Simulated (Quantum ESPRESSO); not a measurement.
# CuI (Marshite): dielectric tensor and Born charges under several settings

```
CELL_PARAMETERS angstrom
0.00000 3.03150 3.03150
3.03150 0.00000 3.03150
3.03150 3.03150 0.00000
ATOMIC_POSITIONS crystal
I 0.00000 0.00000 0.00000
Cu 0.75000 0.75000 0.75000
```

All runs used Quantum ESPRESSO 7.5; given cell; cutoff 1252 eV; occupations smeared at first, fixed for the response.

| level | potentials | k mesh (s: shifted) | spin | sum of the Born charges (e) |
| --- | --- | --- | --- | --- |
| PBE | PseudoDojo 0.4 FR PBE standard | 4 × 4 × 4s | spin-orbit coupling, no magnetisation | ? |
| PBE | PseudoDojo 0.4.1 SR PBE standard | 8 × 8 × 8s | no spin polarisation | 0.00 |

Q: What stands in the row left open?

A: sum of the Born charges -0.01 e.

For the row left open. Caveat: the k mesh is coarse.

Cost: of two timed runs behind this (inputs of 2 atoms), the shorter needed 18 min of wall time and the longer 24 min, on one thread of Arm Neoverse V2. The hosts were shared, so the times are rough.
